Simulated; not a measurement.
# EuZn2As2 (P-3m1): a series of runs

Aim: see how the results for EuZn2As2 move with the level of theory and the settings. Levels: PBE+D4, PBEsol+D3(BJ), PBEsol+D4, LDA. Tasks: relaxation of cell and atoms.

Everything below comes from runs of the program. Logs are shortened: lines on timing, memory, paths and dates and some standing lists are left out, and cuts for length are marked.

## Step 1: The structure

It takes space group P-3m1 (No. 164, trigonal). Conventional cell: a = 4.207 Å, b = 4.207 Å, c = 7.088 Å, α = 90.00°, β = 90.00°, γ = 120.00°. Eu (site symmetry -3m) has 6 As at 3.08 Å as nearest neighbours. As (site symmetry 3m) has 4 Zn at 2.53 to 2.59 Å as nearest neighbours. Zn (site symmetry 3m) is surrounded by 4 As at 2.53 to 2.59 Å.

The cell is a database's computed one.

## Step 2: Relaxation of cell and atoms, PBE+D4, collinear spin, ferromagnetic start

Input file input.yaml:

```yaml
crystal:
  lattice:
    - [4.2070070711, 0.0, 0.0]
    - [-2.1035035355, 3.6433749974, 0.0]
    - [0.0, 0.0, 7.0875974526]
  atoms:
    - { symbol: Eu, position: [0.0, 0.0, 0.0], spin: 7.0 }
    - { symbol: As, position: [0.3333333333, 0.6666666667, 0.26694687] }
    - { symbol: As, position: [0.6666666667, 0.3333333333, 0.73305313] }
    - { symbol: Zn, position: [0.3333333333, 0.6666666667, 0.63249327] }
    - { symbol: Zn, position: [0.6666666667, 0.3333333333, 0.36750673] }
hamiltonian:
  xc: pbe
  pseudopotentials: { kind: paw }
  dispersion: d4
magnetization:
  spin_polarized: true
kpoints:
  mp_grid: { grid: [7, 7, 4] }
scf:
  occupations: { method: fermi_dirac, width: 0.05 }
output:
  forces: true
  stress: true
relax:
  f_tol: 0.01
  max_steps: 40
  cell: { stress_tol: 0.05 }
```

Potentials or basis: built-in PAW.

Command:

```
dft run input.yaml --threads 2 --pin off --max-ram 5632MiB --backend cpu --events-out ev --progress --plain --runs-dir out
```

The program printed:

```text
Warning: RAYON_NUM_THREADS=2 ignored (pool sized by the plan → 2); use --threads N
Engine: dft, x86_64-unknown-linux-gnu
Pseudopotentials: kind: paw
Pseudopotential: Eu, paw, valence charge 17, recommended cutoff 420 eV (normal), Eu.paw
Pseudopotential: As, paw, valence charge 15, recommended cutoff 420 eV (normal), As.paw
Pseudopotential: Zn, paw, valence charge 12, recommended cutoff 420 eV (normal), Zn.paw
Functional definition: PBE
  parameter kappa = 0.804
  parameter beta = 0.06672455060314922
  exchange = pbe_x(kappa = kappa, mu = beta*pi^2/3)
  correlation = pbe_c(beta = beta)
Crystal: 5 atoms, lattice volume = 108.637 Å³
Basis set: ecut = 420 eV, 2081 PW (Γ), exchange–correlation on 60×60×96 points (8 copies of the dense FFT grid, shifted against one another)
Bands: 47, of which v1, the nominal top of the filled ones, is band 36 counted from 1 (35 counted from 0)
Symmetry: 12 space group operations
Space group: P-3m1 (ITA 164), of the structure as read, at distance tolerance 4.8e-5 Å
Magnetic group: BNS 164.85 (UNI 1315), of the structure as read, at distance tolerance 4.8e-5 Å
k-points: 28 of 196
Non-local potential: Eu, projectors of the file, l = 0: 3, l = 1: 2, l = 2: 2, l = 3: 3
Non-local potential: As, projectors of the file, l = 0: 2, l = 1: 2, l = 2: 3, l = 3: 1
Non-local potential: Zn, projectors of the file, l = 0: 2, l = 1: 2, l = 2: 3, l = 3: 1
PAW form: soft (Blöchl's): semilocal exchange-correlation on the pseudo side does not see the compensation charge
PAW one-centre angular grid: Eu, 590 points (default); XC on 64 Gauss nodes
PAW one-centre angular grid: As, 590 points (default); XC on 64 Gauss nodes
PAW one-centre angular grid: Zn, 590 points (default); XC on 64 Gauss nodes
Initial density: superposition of atomic densities (chi_scale 0.1, normalization cell)
Starting moments: Σ|m| = 7 μB on 1 of 5 sites
Initial wavefunctions: pseudopotential atomic-orbital guess
Functional: x = pbe(κ = 0.804, μ = 0.2195149727645171), c = pbe(β = 0.06672455060314922)
SCF iter   1: F=—  HF=-25121.889977 eV  |F-HF|=—  |Δ(HF+E_count)|=         —  Δρ=3.45e-2 (↑3.45e-2 ↓2.42e-2)  dr2=4.87e0  dr2_m=3.93e-1  M=6.970 μB ∫|m|=7.103 μB  β_m=0.30  ethr=3.10e-3  ⟨swp⟩=6.4  Hψ=10444  notcnv=0  defer=2
Mixer restart at iter 1: flushing history
preconditioner: auto → Kerker (q_TF=auto, 2.542 Å⁻¹)  [metal: Δε(μ)=0.023 eV  Ē_g=10.091 eV  σ=0.050 eV  W_gap=0.11  n_scr=34 (ndim 8)  ℏωp=24.9 eV  f_vac=0.010  D(μ)=4.11/eV (n_scr^D=34)]
spin=Collinear: Kerker preconditioning applied to the charge; magnetization (m = ρ↑ − ρ↓) channel mixes plain (no charge-response kernel on spin).
SCF iter   2: F=—  HF=-25121.730678 eV  |F-HF|=—  |Δ(HF+E_count)|=   1.59e-1  Δρ=2.19e-2 (↑2.19e-2 ↓1.58e-2)  dr2=2.39e0  dr2_m=1.68e-1  M=6.954 μB ∫|m|=7.092 μB  β_m=0.46  ethr=3.10e-3  ⟨swp⟩=2.6  Hψ=4730  notcnv=0  defer=138
SCF iter   3: F=—  HF=-25121.801355 eV  |F-HF|=—  |Δ(HF+E_count)|=   7.07e-2  Δρ=1.29e-2 (↑1.29e-2 ↓7.82e-3)  dr2=9.44e-1  dr2_m=3.89e-2  M=6.961 μB ∫|m|=7.122 μB  β_m=0.51  ethr=3.10e-3  ⟨swp⟩=2.5  Hψ=3592  notcnv=0  defer=145
SCF iter   4: F=—  HF=-25121.895391 eV  |F-HF|=—  |Δ(HF+E_count)|=   9.40e-2  Δρ=5.00e-3 (↑5.00e-3 ↓3.37e-3)  dr2=1.45e-1  dr2_m=3.11e-3  M=6.962 μB ∫|m|=7.148 μB  β_m=0.70  ethr=1.33e-3  ⟨swp⟩=3.3  Hψ=4779  notcnv=0  defer=154
SCF iter   5: F=—  HF=-25121.926017 eV  |F-HF|=—  |Δ(HF+E_count)|=   3.06e-2  Δρ=2.17e-3 (↑2.17e-3 ↓1.91e-3)  dr2=2.76e-2  dr2_m=1.53e-3  M=6.961 μB ∫|m|=7.136 μB  β_m=0.72  ethr=2.04e-4  ⟨swp⟩=3.4  Hψ=5986  notcnv=0  defer=177
SCF iter   6: F=—  HF=-25121.914092 eV  |F-HF|=—  |Δ(HF+E_count)|=   1.19e-2  Δρ=8.47e-4 (↑8.06e-4 ↓8.47e-4)  dr2=7.09e-3  dr2_m=8.47e-5  M=6.961 μB ∫|m|=7.125 μB  β_m=0.86  ethr=3.89e-5  ⟨swp⟩=3.4  Hψ=5199  notcnv=0  defer=177
SCF iter   7: F=—  HF=-25121.915403 eV  |F-HF|=—  |Δ(HF+E_count)|=   1.31e-3  Δρ=1.26e-3 (↑1.26e-3 ↓5.53e-4)  dr2=2.60e-3  dr2_m=2.75e-4  M=6.959 μB ∫|m|=7.115 μB  β_m=0.76  ethr=9.99e-6  ⟨swp⟩=2.1  Hψ=5023  notcnv=0  defer=177
SCF iter   8: F=—  HF=-25121.915737 eV  |F-HF|=—  |Δ(HF+E_count)|=   3.34e-4  Δρ=6.41e-4 (↑6.41e-4 ↓2.90e-4)  dr2=7.87e-4  dr2_m=7.86e-5  M=6.959 μB ∫|m|=7.114 μB  β_m=0.88  ethr=3.66e-6  ⟨swp⟩=2.0  Hψ=5032  notcnv=0  defer=177
[... 64 lines left out ...]
Initial wavefunctions: pseudopotential atomic-orbital guess (no wavefunctions were taken with the density)
iter 1 solved again at ethr=9.73e-8 eV; its pass at ethr=3.10e-3 eV (dr2=6.91e-5 eV) is discarded
SCF iter   1: F=—  HF=-25121.941759 eV  |F-HF|=—  |Δ(HF+E_count)|=         —  Δρ=3.20e-5 (↑3.20e-5 ↓2.49e-5)  dr2=8.71e-7  dr2_m=2.77e-7  M=6.957 μB ∫|m|=7.104 μB  β_m=0.65  ethr=9.73e-8  ⟨swp⟩=3.4  Hψ=17996  notcnv=0
preconditioner: auto → Kerker (q_TF=auto, 2.553 Å⁻¹)  [metal: Δε(μ)=0.009 eV  Ē_g=10.843 eV  σ=0.050 eV  W_gap=0.04  n_scr=34 (ndim 8)  ℏωp=25.3 eV  f_vac=0.027  D(μ)=1.64/eV (n_scr^D=2)]
spin=Collinear: Kerker preconditioning applied to the charge; magnetization (m = ρ↑ − ρ↓) channel mixes plain (no charge-response kernel on spin).
SCF iter   2: F=—  HF=-25121.941759 eV  |F-HF|=—  |Δ(HF+E_count)|=   2.37e-7  Δρ=3.74e-5 (↑3.74e-5 ↓3.33e-5)  dr2=2.73e-6  dr2_m=8.43e-8  M=6.957 μB ∫|m|=7.104 μB  β_m=0.52  ethr=1.23e-9  ⟨swp⟩=2.1  Hψ=4730  notcnv=0
SCF iter   3: F=—  HF=-25121.941759 eV  |F-HF|=—  |Δ(HF+E_count)|=   5.09e-7  Δρ=7.59e-6 (↑7.59e-6 ↓6.14e-6)  dr2=9.99e-8  dr2_m=9.22e-9  M=6.957 μB ∫|m|=7.104 μB  β_m=0.54  ethr=1.23e-9  ⟨swp⟩=2.1  Hψ=3832  notcnv=0
SCF iter   4: F=—  HF=-25121.941758 eV  |F-HF|=—  |Δ(HF+E_count)|=   2.00e-7  Δρ=2.45e-6 (↑2.45e-6 ↓2.17e-6)  dr2=1.50e-8  dr2_m=1.86e-9  M=6.957 μB ∫|m|=7.104 μB  β_m=0.67  ethr=1.41e-10  ⟨swp⟩=2.0  Hψ=4616  notcnv=0
SCF iter   5: F=—  HF=-25121.941758 eV  |F-HF|=—  |Δ(HF+E_count)|=   1.96e-8  Δρ=1.25e-6 (↑1.25e-6 ↓9.86e-7)  dr2=2.55e-9  dr2_m=2.93e-10  M=6.957 μB ∫|m|=7.104 μB  β_m=0.72  ethr=2.11e-11  ⟨swp⟩=2.0  Hψ=4615  notcnv=0
SCF iter   6: F=—  HF=-25121.941758 eV  |F-HF|=—  |Δ(HF+E_count)|=   6.98e-9  Δρ=1.24e-6 (↑1.24e-6 ↓3.71e-7)  dr2=2.75e-9  dr2_m=2.86e-10  M=6.957 μB ∫|m|=7.104 μB  β_m=0.86  ethr=3.59e-12  ⟨swp⟩=2.0  Hψ=4625  notcnv=0
SCF iter   7: F=—  HF=-25121.941758 eV  |F-HF|=—  |Δ(HF+E_count)|=   3.34e-9  Δρ=7.22e-7 (↑7.22e-7 ↓2.23e-7)  dr2=1.52e-9  dr2_m=8.61e-11  M=6.957 μB ∫|m|=7.104 μB  β_m=0.93  ethr=3.59e-12  ⟨swp⟩=2.0  Hψ=3840  notcnv=0
SCF iter   8: F=—  HF=-25121.941758 eV  |F-HF|=—  |Δ(HF+E_count)|=   1.74e-9  Δρ=6.87e-7 (↑6.87e-7 ↓1.59e-7)  dr2=1.04e-9  dr2_m=9.73e-11  M=6.957 μB ∫|m|=7.104 μB  β_m=0.83  ethr=2.14e-12  ⟨swp⟩=2.0  Hψ=4628  notcnv=0
SCF iter   9: F=—  HF=-25121.941758 eV  |F-HF|=—  |Δ(HF+E_count)|=  3.64e-12  Δρ=7.41e-8 (↑7.41e-8 ↓6.77e-8)  dr2=4.87e-11  dr2_m=2.82e-13  M=6.957 μB ∫|m|=7.104 μB  β_m=0.92  ethr=1.46e-12  ⟨swp⟩=2.0  Hψ=4625  notcnv=0
SCF iter  10: F=—  HF=-25121.941758 eV  |F-HF|=—  |Δ(HF+E_count)|=  3.64e-12  Δρ=3.89e-8 (↑3.89e-8 ↓2.53e-8)  dr2=9.94e-12  dr2_m=2.40e-13  M=6.957 μB ∫|m|=7.104 μB  β_m=0.96  ethr=1.00e-12  ⟨swp⟩=1.0  Hψ=2632  notcnv=0
SCF iter  11: F=-25121.941758 eV  HF=-25121.941758 eV  |F-HF|=1.09e-11  |Δ(HF+E_count)|=    0.00e0  Δρ=3.86e-8 (↑3.86e-8 ↓6.85e-9)  dr2=2.44e-12  dr2_m=3.53e-13  M=6.957 μB ∫|m|=7.104 μB  ethr=1.00e-12  ⟨swp⟩=2.9  Hψ=7858  notcnv=0
SCF 5 converged in 11 iterations: F = -25121.941758 eV  dr2 = 2.44e-12
relax step   5: F+E_penalty+E_count = -25121.94175837 eV  Δ(F+E_penalty+E_count) = +1.307e-3 eV  max|allowed force component| = 3.303e-3 eV/Å  Δτ_max = 0.0000 Å  P = -0.011 GPa  Ω = 105.696 Å³  stress off target by 1.07e-2 GPa  SCF on the basis re-selected at this cell (its energy is not comparable with the rows above)  (11 SCF iters)
basis re-selected at this cell: Δ(F+E_penalty+E_count) = +1.307e-3 eV, ΔP = -0.003 GPa vs the last step (what re-selecting the basis moved, of the pressure what is left beyond the Pulay correction that the steps carried, after the strain that the cell walked since its last selection, with what the two solves' SCF thresholds leave and, on support functions, any second-order correction that the steps lacked; it is no measure of the basis error at this ecutwfc). This SCF's stress stands 1.07e-2 GPa from its target on what of the cell is left free (relax.cell.stress_tol is 5.00e-2 GPa) and its largest allowed force component is 3.30e-3 eV/Å (relax.f_tol is 1.00e-2 eV/Å): within both
SCF converged after 11 iterations
Magnetization: 6.9569 μB (38.9785 up, 32.0215 down)
Absolute magnetization: 7.1057 μB (∫|ρ↑−ρ↓|, with the PAW one-centre terms)
Spin contamination: 0.0279 ħ² per cell (⟨S²⟩ above its minimum at these occupations)
Per-site moments (μB) at R_I (Å): [(6.7364744056629835, 1.2493732141690248), (-0.023348528936559785, 1.04211837105865), (-0.02334852893655962, 1.04211837105865), (0.0021950242236499226, 1.04211837105865), (0.0021950242236499578, 1.04211837105865)]
Free energy (F): -25121.941758 eV
Harris-Foulkes:  -25121.941758 eV  (|F-HF|=1.09e-11)
Internal energy: -25121.925437 eV  (E = F + TS)
E sigma→0 (E₀):  -25121.933598 eV
Entropy (-TS):   -0.016322 eV (-3.264 meV/atom)
Fermi energy:    11.340313 eV
--- Per-component energies (eV) ---
  E_band       = -344.126473
  E_kinetic    = 826.591461
  E_local      = -8627.360112  (includes V_loc(G=0)·N_el)
  E_nonlocal   = 353.035141
  E_hartree    = 4059.984440
  E_xc         = -614.158819
  E_vxc        = -470.832181  (∫ρ·V_xc dr)
  E_paw        = -13709.980369  (= ΣΔE_a)
  E_vpaw       = -545.528932  (= ΣTr[D̂ρ^β])
  E_aug_tail   = -0.000678  (compensation charges beyond the density's cutoff)
  E_ewald      = -7408.307097
  E_disp       = -1.729405  (pairwise vdW)
  E_smearing   = -0.016322  (= −TS)
  E_closure    = 0.000000  (closes the sum)
  Σ components = -25121.941758   (vs F -25121.941758, Δ=0.00e0)
--- Forces (eV/Å), atoms counted from 1 ---
  atom   1  Eu    -0.00000000     0.00000000     0.00000000
  atom   2  As     0.00000000    -0.00000000     0.00087479
  atom   3  As    -0.00000000     0.00000000    -0.00087479
  atom   4  Zn     0.00000000    -0.00000000     0.00330314
  atom   5  Zn    -0.00000000     0.00000000    -0.00330314
  max |Σ_I F_I| component: 2.08e-17 eV/Å
--- Stress (GPa, compression-positive) ---
       -0.010709       0.000000       0.000000
        0.000000      -0.010709      -0.000000
        0.000000      -0.000000      -0.010698
  P = ⅓ Tr σ = -0.0107 GPa (-0.107 kbar)
--- Relaxed structure (4 steps of the walk, 4 accepted, 1 SCFs on fresh bases) ---
  F+E_penalty+E_count = -25121.94175837 eV   max|allowed force component| = 3.303e-3 eV/Å   (the final SCF, on the basis selected at the relaxed cell)
  cell:  # Å, volume = 105.6964 Å³
    - [4.198625518635903, -2.8810068455004017e-11, -7.836926035873263e-18]
    - [-2.099312759293001, 3.63611636013071, 3.918463017936634e-18]
    - [-1.3202967351824754e-17, 9.059966402916591e-29, 6.92333532230112]
  atoms:
    - { symbol: Eu, position: [-1.0410802829252782e-34, 2.2554090923326497e-34, 2.478850614396138e-34] }
    - { symbol: As, position: [0.3333333333333333, 0.6666666666666666, 0.2622822992551101] }
    - { symbol: As, position: [0.6666666666666666, 0.33333333333333337, 0.73771770074489] }
    - { symbol: Zn, position: [0.3333333333333333, 0.6666666666666666, 0.6349444733709484] }
    - { symbol: Zn, position: [0.6666666666666666, 0.33333333333333337, 0.3650555266290516] }
```

Run time: 17 s. Hardware: 2 threads of AMD EPYC 9R45 (Zen 5), shared host; peak memory 0.65 GiB.

What came out:

* Free energy: -25121.9418 eV
* Relaxed volume: 21.14 Å³/atom
* Relaxed cell: a = 4.199 Å, b = 4.199 Å, c = 6.923 Å, α = 90.00°, β = 90.00°, γ = 120.00°
* Space group after relaxing (to 0.05 Å): P-3m1 (No. 164)
* Energy gained by relaxing: 4.8 meV/atom
* Ionic steps: 5
* Pressure after relaxing: 0.0 GPa
* Largest force after relaxing: 0.003 eV/Å
* Net moment: 6.96 μB per cell
* Absolute moment: 7.11 μB per cell
* Site moments: Eu +6.74; As -0.02; Zn +0.00 μB

Forces on the atoms (eV/Å):
```
Eu   0.000  0.000  0.000
As   0.000  0.000  0.001
As   0.000  0.000 -0.001
Zn   0.000  0.000  0.003
Zn   0.000  0.000 -0.003
```

Step by step:
| step | energy change (eV) | largest force (eV/Å) | volume (Å³) |
| --- | --- | --- | --- |
| 1 | 0.0000 | 0.1608 | 108.64 |
| 2 | -0.0216 | 0.1612 | 104.87 |
| 3 | -0.0253 | 0.0064 | 105.74 |
| 4 | -0.0254 | 0.0031 | 105.70 |
| 5 | -0.0241 | 0.0033 | 105.70 |

Final structure:
```
Eu As Zn
1.0
     4.19863    0.00000    0.00000
    -2.09931    3.63612    0.00000
     0.00000    0.00000    6.92334
Eu As Zn
1 2 2
Direct
  0.00000 0.00000 0.00000
  0.33333 0.66667 0.26228
  0.66667 0.33333 0.73772
  0.33333 0.66667 0.63494
  0.66667 0.33333 0.36506
```

Caveat: the plane-wave basis is chosen anew once the cell has moved, so the energies of steps on either side of that aren't comparable; spin-orbit coupling is left out, which moves the levels of the heavy elements; a cell with one magnetic atom can't hold antiferromagnetic order, which such compounds often take; without U or exact exchange the f levels are misplaced, which can close gaps and shift moments and volumes. The state reached can hang on the start; a lower one may exist.

## Step 3: Relaxation of cell and atoms, PBEsol+D3(BJ), collinear spin, ferromagnetic start

Edit input.yaml of step 2 so:

```diff
@@ -12,5 +12,5 @@
 hamiltonian:
-  xc: pbe
+  xc: pbesol
   pseudopotentials: { kind: paw }
-  dispersion: d4
+  dispersion: d3bj
 magnetization:
```

Potentials or basis: built-in PAW.

Command:

```
dft run input.yaml --threads 2 --pin off --max-ram 5632MiB --backend cpu --events-out ev --progress --plain --runs-dir out
```

Wall time 19 s (2 threads of AMD EPYC 9R45 (Zen 5), shared host); peak memory 0.67 GiB.

It converged, with:

- Free energy: -24857.6862 eV
- Relaxed volume: 19.86 Å³/atom
- Relaxed cell: a = 4.118 Å, b = 4.118 Å, c = 6.763 Å, α = 90.00°, β = 90.00°, γ = 120.00°
- Space group after relaxing (to 0.05 Å): P-3m1 (No. 164)
- Energy gained by relaxing: 35.3 meV/atom
- Ionic steps: 6
- Pressure after relaxing: 0.0 GPa
- Net moment: 6.97 μB per cell
- Absolute moment: 7.10 μB per cell
- Site moments: Eu +6.69; As -0.02; Zn +0.00 μB

Forces on the atoms (eV/Å):
```
Eu   0.000  0.000  0.000
As   0.000  0.000  0.000
As   0.000  0.000  0.000
Zn   0.000  0.000  0.003
Zn   0.000  0.000 -0.003
```

Step by step:
| step | energy change (eV) | largest force (eV/Å) | volume (Å³) |
| --- | --- | --- | --- |
| 1 | 0.0000 | 0.0931 | 108.64 |
| 2 | -0.1687 | 0.3083 | 98.70 |
| 3 | -0.1791 | 0.0731 | 99.30 |
| 4 | -0.1803 | 0.0253 | 99.34 |
| 5 | -0.1804 | 0.0022 | 99.30 |
| 6 | -0.1766 | 0.0027 | 99.30 |

Final structure:
```cif
data_structure
_symmetry_space_group_name_H-M 'P 1'
_symmetry_Int_Tables_number 1
_cell_length_a 4.1176
_cell_length_b 4.1176
_cell_length_c 6.7626
_cell_angle_alpha 90.000
_cell_angle_beta 90.000
_cell_angle_gamma 120.000
_cell_volume 99.30
loop_
_atom_site_label
_atom_site_type_symbol
_atom_site_fract_x
_atom_site_fract_y
_atom_site_fract_z
_atom_site_occupancy
Eu1 Eu 0.00000 0.00000 0.00000 1
As1 As 0.33333 0.66667 0.26056 1
As2 As 0.66667 0.33333 0.73944 1
Zn1 Zn 0.33333 0.66667 0.63642 1
Zn2 Zn 0.66667 0.33333 0.36358 1
```

Caveat: the plane-wave basis is chosen anew once the cell has moved, so the energies of steps on either side of that aren't comparable; spin-orbit coupling is left out, which moves the levels of the heavy elements; a cell with one magnetic atom can't hold antiferromagnetic order, which such compounds often take; without U or exact exchange the f levels are misplaced, which can close gaps and shift moments and volumes; the PAW data sets come from PBE, with cores solved anew for the run's functional, which leaves a small shift of forces and pressure. The state reached can hang on the start; a lower one may exist.

## Step 4: Relaxation of cell and atoms, PBEsol+D4, collinear spin, ferromagnetic start

Edit input.yaml of step 3 so:

```diff
@@ -14,3 +14,3 @@
   pseudopotentials: { kind: paw }
-  dispersion: d3bj
+  dispersion: d4
 magnetization:
@@ -24,2 +24,6 @@
   stress: true
+  write_density: true
+  write_potential: true
+  elf: true
+  volumetric_format: npy
 relax:
```

Command:

```
dft run input.yaml --threads 2 --pin off --max-ram 5632MiB --backend cpu --events-out ev --progress --plain --runs-dir out
```

It took 21 s on 2 threads of AMD EPYC 9R45 (Zen 5), shared host; peak memory 0.67 GiB.

It converged, with:

| Quantity | Value |
| --- | --- |
| Free energy | -24856.7533 eV |
| Relaxed volume | 20.32 Å³/atom |
| Relaxed cell | a = 4.147 Å, b = 4.147 Å, c = 6.820 Å, α = 90.00°, β = 90.00°, γ = 120.00° |
| Space group after relaxing (to 0.05 Å) | P-3m1 (No. 164) |
| Energy gained by relaxing | 20.0 meV/atom |
| Ionic steps | 6 |
| Pressure after relaxing | 0.0 GPa |
| Band gap on the k mesh | none (metal or under the smearing width) |
| Net moment | 6.96 μB per cell |
| Absolute moment | 7.10 μB per cell |
| Site moments | Eu +6.70; As -0.02; Zn +0.00 μB |

The path:
```
step  energy change (eV)  largest force (eV/Å)  volume (Å³)
   1              0.0000                0.0982       108.64
   2             -0.0899                0.2917       100.36
   3             -0.1023                0.0509       101.68
   4             -0.1029                0.0188       101.64
   5             -0.1030                0.0004       101.60
   6             -0.1001                0.0009       101.60
```

Final structure:
```cif
data_structure
_symmetry_space_group_name_H-M 'P 1'
_symmetry_Int_Tables_number 1
_cell_length_a 4.1474
_cell_length_b 4.1474
_cell_length_c 6.8200
_cell_angle_alpha 90.000
_cell_angle_beta 90.000
_cell_angle_gamma 120.000
_cell_volume 101.60
loop_
_atom_site_label
_atom_site_type_symbol
_atom_site_fract_x
_atom_site_fract_y
_atom_site_fract_z
_atom_site_occupancy
Eu1 Eu 0.00000 0.00000 0.00000 1
As1 As 0.33333 0.66667 0.26157 1
As2 As 0.66667 0.33333 0.73843 1
Zn1 Zn 0.33333 0.66667 0.63628 1
Zn2 Zn 0.66667 0.33333 0.36372 1
```

Levels at points of the mesh, in eV from the Fermi level:
Spin up:
| k point | band 37 | band 38 | band 39 | band 40 | band 41 | band 42 |
| --- | --- | --- | --- | --- | --- | --- |
| (0.00, 0.00, 0.00) | -0.03 | 0.34 | 0.34 | 0.52 | 0.58 | 1.11 |
| (0.00, 0.00, -0.50) | -0.26 | -0.20 | -0.05 | -0.05 | 1.41 | 1.54 |
Spin down:
| k point | band 29 | band 30 | band 31 | band 32 | band 33 | band 34 | band 35 | band 36 |
| --- | --- | --- | --- | --- | --- | --- | --- | --- |
| (0.00, 0.00, 0.00) | -2.15 | -0.57 | -0.57 | -0.53 | -0.09 | 0.73 | 1.66 | 2.16 |
| (0.00, 0.00, -0.50) | -1.58 | -1.58 | -1.49 | -1.49 | -0.06 | 1.25 | 2.09 | 2.09 |

Caveat: the plane-wave basis is chosen anew once the cell has moved, so the energies of steps on either side of that aren't comparable; spin-orbit coupling is left out, which moves the levels of the heavy elements; a cell with one magnetic atom can't hold antiferromagnetic order, which such compounds often take; without U or exact exchange the f levels are misplaced, which can close gaps and shift moments and volumes; pairwise dispersion overbinds metals, which lowers pressure and volume; the PAW data sets come from PBE, with cores solved anew for the run's functional, which leaves a small shift of forces and pressure.

[end of part 1 of 2]
